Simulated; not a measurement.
## ⁴¹K nuclear quadrupole resonance in K₂LiH₆N₃

Cell: a Materials Project structure (computed, not necessarily an observed phase).

```cif
data_K2LiH6N3
_symmetry_space_group_name_H-M 'P4_2/m'
_symmetry_Int_Tables_number 84
_cell_length_a 7.0041
_cell_length_b 7.0041
_cell_length_c 12.0058
_cell_angle_alpha 90.000
_cell_angle_beta 90.000
_cell_angle_gamma 90.000
loop_
_atom_site_label
_atom_site_type_symbol
_atom_site_symmetry_multiplicity
_atom_site_Wyckoff_symbol
_atom_site_fract_x
_atom_site_fract_y
_atom_site_fract_z
K1 K 4 i 0.0000 0.5000 0.3474
K5 K 2 a 0.0000 0.0000 0.5000
K7 K 2 f 0.5000 0.5000 0.2500
Li Li 4 j 0.6433 0.3522 0.5000
H13 H 8 k 0.6792 0.7250 0.4330
H21 H 8 k 0.8182 0.1610 0.2928
H29 H 8 k 0.6533 0.0820 0.3735
N37 N 4 j 0.7067 0.6380 0.5000
N41 N 8 k 0.7206 0.2066 0.3510
```

One atom of each set is listed.

The numbers come from a DFT calculation (r2SCAN, plane waves and PAW, scalar-relativistic, 500 eV cutoff, Γ-centred 4×4×3 k-points, Fermi–Dirac smearing 0.02 eV).

⁴¹K: I = 3/2, Q = 73.40 mb (year-2017 value). Static lattice, zero field.

(1) At which frequencies do the ⁴¹K NQR lines lie?

(2) And for ³⁹K (I = 3/2, Q = 60.30 mb) on K5?

Results:

(1) For I = 3/2 there is one line, ν = (|C_Q|/2)(1 + η²/3)^½.

| site | atoms | V_zz (10²¹ V/m²) | C_Q (MHz) | η | line frequencies (MHz) |
| --- | --- | --- | --- | --- | --- |
| K1 | 4 | -1.36 | -2.41 | 0.51 | 1.25 |
| K5 | 2 | -3.14 | -5.57 | 0.22 | 2.81 |
| K7 | 2 | 2.20 | 3.90 | 0.00 | 1.95 |

(2) C_Q scales with Q to -4.57 MHz, with lines at 2.31 MHz.

An axis of threefold or higher order runs through K7, so V_zz lies along it and η is zero.

Timing: the run behind this (48 atoms in its input) took 4 min on one thread of Arm Neoverse V1. The command was `dft run input.yaml --threads 1 --pin off --max-ram 2560MiB --backend cpu --events-out ev --progress --plain --runs-dir out`. The host was shared, so the time is rough. The program was a development build.
